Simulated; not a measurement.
**Fe4N (Pm-3m): equation of state**

One table from this session's results is given with a row withheld; the runs are named, their logs left out.

Program: an electronic-structure code. Level of theory: DFT PBE, scalar-relativistic, plane waves, PAW. These are calculated values, not measurements.

Spin polarisation is switched off on purpose; where the compound carries moments, volume, stiffness and gap are then not the real material's.

## The system as given

Symmetry: Pm-3m, No. 221, cubic system. Conventional cell: a = 3.663 Å, b = 3.663 Å, c = 3.663 Å, α = 90.00°, β = 90.00°, γ = 90.00°. Fe (site symmetry 4/mmm) is surrounded by 2 N at 1.83 Å. Fe (site symmetry m-3m) is surrounded by 12 Fe at 2.59 Å. N (site symmetry m-3m) is surrounded by 6 Fe at 1.83 Å.

Structure file:

```cif
data_structure
_symmetry_space_group_name_H-M 'P 1'
_symmetry_Int_Tables_number 1
_cell_length_a 3.6633
_cell_length_b 3.6633
_cell_length_c 3.6633
_cell_angle_alpha 90.000
_cell_angle_beta 90.000
_cell_angle_gamma 90.000
_cell_volume 49.16
loop_
_atom_site_label
_atom_site_type_symbol
_atom_site_fract_x
_atom_site_fract_y
_atom_site_fract_z
_atom_site_occupancy
Fe1 Fe 0.00000 0.50000 0.50000 1
Fe2 Fe 0.50000 0.50000 0.00000 1
Fe3 Fe 0.50000 0.00000 0.50000 1
Fe4 Fe 0.00000 0.00000 0.00000 1
N1 N 0.50000 0.50000 0.50000 1
```

An earlier run at PBE left this cell at 9.832 Å³/atom and 0.00 GPa (12×12×12 mesh).

Volume factors to run: 0.980, 1.020, 0.960, 1.040.

Set-up of the first run:

File input.yaml:

```yaml
crystal:
  lattice:
    - [3.6387269137, 0.0, 0.0]
    - [0.0, 3.6387269137, 0.0]
    - [0.0, 0.0, 3.6387269137]
  atoms:
    - { symbol: Fe, position: [0.0, 0.5, 0.5] }
    - { symbol: Fe, position: [0.5, 0.5, 0.0] }
    - { symbol: Fe, position: [0.5, 0.0, 0.5] }
    - { symbol: Fe, position: [0.0, 0.0, 0.0] }
    - { symbol: "N", position: [0.5, 0.5, 0.5] }
basis:
  ecutwfc: 420
  ecutrho_ratio: 4
kpoints:
  mp_grid: { grid: [12, 12, 12] }
hamiltonian:
  xc: pbe
scf:
  occupations: { method: gaussian, width: 0.05 }
output:
  forces: true
  stress: true
  eigenvalues: true
```

Command:

```
$ dft run input.yaml --threads 1 --pin off --max-ram 2560MiB --backend cpu --events-out ev --progress --plain --runs-dir out
```

Among the steps run: Scaling the volume by 0.980; At 1.020 of the relaxed volume; Volume × 0.960; Volume × 1.040.

One table of the session follows, with a row left open; its other results are not shown here.

It belongs to the step «The fit». 

| volume (Å³/atom) | energy (meV/atom) | pressure (GPa) |
| --- | --- | --- |
| 9.439 | 14.65 | 12.50 |
| 9.636 | ? | ? |
| 9.832 | 0.00 | 0.00 |
| 10.029 | 3.37 | -5.28 |
| 10.226 | 12.87 | -10.00 |

Estimate the missing values for volume (Å³/atom) = 9.636.

Worked estimate for «energy (meV/atom)». A straight line through the neighbours (9.439, 14.65) and (9.832, 0.00) gives 14.65 + (0.00 − 14.65) × (9.636 − 9.439) / (9.832 − 9.439) = 7.31; a parabola fitted to 3 rows on both sides gives 3.75.

The run gave: energy (meV/atom): 3.51; pressure (GPa): 5.90. In «energy (meV/atom)» the line misses by +3.80 and the parabola by +0.24.

Run times: 5 of the runs behind this (inputs of 5 atoms) took 7.2 to 79 s of wall time each (median 7.8 s), on one thread of Intel Xeon Platinum 8488C (Sapphire Rapids). The hosts were shared with other jobs. The program was a development build.
